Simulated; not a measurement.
**TiSi2: the effect of functional**

Crystal: TiSi2.

```xyz
3
Lattice="-1.5018 1.7457 4.2947 1.5018 -1.7457 4.2947 1.5018 1.7457 -4.2947" Properties=species:S:1:pos:R:3 pbc="T T T"
Ti    0.0000    0.0000    0.0000
Si    0.0000    0.0000    5.7556
Si    0.0000    0.0000    2.8338
```

The cell comes from a database or a generator and needn't be the stable form of this composition.

The cell isn't the ideal one: volume scaled by 1.06.

Alike in all runs:

* Program: an electronic-structure code
* Task: single point
* Potentials or basis: all-electron LAPW, scalar-relativistic
* Cutoff: 194 eV (chosen from the basis error)
* Basis error allowed: 0.002 eV/atom
* k mesh: 12 × 12 × 12
* Occupations: fermi-dirac, width 0.05 eV
* Spin: no spin polarisation

```tsv
functional	pressure (GPa)	largest force (eV/Å)
LDA	?	?
PBEsol	-10.4	0.11
r2SCAN	-9.3	0.01
```

Problem. What does the run with functional LDA give?

Solution. Pressure -13.0 GPa; largest force 0.16 eV/Å.

Wall times with 3 atoms in the input: LDA single point, 27 s; PBEsol single point, 27 s; r2SCAN single point, 32 s. They ran on 2 threads of Arm Neoverse V1. Each time covers all that its run computed. The hosts were shared with other jobs. The program was a development build.
